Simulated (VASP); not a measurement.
Cu2O (Cuprite):

```xyz
6
Lattice="4.2600 0.0000 0.0000 0.0000 4.2600 0.0000 0.0000 0.0000 4.2600" Properties=species:S:1:pos:R:3 pbc="T T T"
Cu    3.1950    1.0650    3.1950
Cu    3.1950    3.1950    1.0650
Cu    1.0650    3.1950    3.1950
Cu    1.0650    1.0650    1.0650
O     2.1300    2.1300    2.1300
O     0.0000    0.0000    0.0000
```

* Program: VASP 6.6.1
* Task: relaxation of cell and atoms
* Functional: PBE
* Potentials or basis: VASP PAW PBE potentials, release 64 (Cu_pv, O)
* Cutoff: 600 eV
* k mesh: 6 × 6 × 6
* Occupations: fermi-dirac, width 0.05 eV
* Spin: no spin polarisation

At the start: pressure 2.6 GPa; volume 12.88 Å³/atom.

Problem. How do energy, volume and symmetry change on relaxing?

Solution. Over 3 steps the energy falls by 2.2 meV/atom and the volume is 13.16 Å³/atom (+2.1 %); space group Pn-3m (No. 224, to 0.05 Å).

The path:
```
step  energy change (eV)  largest force (eV/Å)  pressure (GPa)  volume (Å³)
   1              0.0000                0.0000            2.62        77.31
   2             -0.0103                0.0000           -1.04        79.69
   3             -0.0131                0.0000            0.04        78.93
```

Final structure:
```xyz
6
Lattice="4.2897 0.0000 0.0000 0.0000 4.2897 0.0000 0.0000 0.0000 4.2897" Properties=species:S:1:pos:R:3 pbc="T T T"
Cu    3.2172    1.0724    3.2172
Cu    3.2172    3.2172    1.0724
Cu    1.0724    3.2172    3.2172
Cu    1.0724    1.0724    1.0724
O     2.1448    2.1448    2.1448
O     0.0000    0.0000    0.0000
```

Time and hardware: the PBE cell relaxation behind this (6 atoms in its input) needed 86 s (wall time) on one MPI rank of Intel Xeon 6975P-C (Granite Rapids). Launch command: `mpirun -np 1 vasp_std > vasp.out`. The host was shared with other jobs.
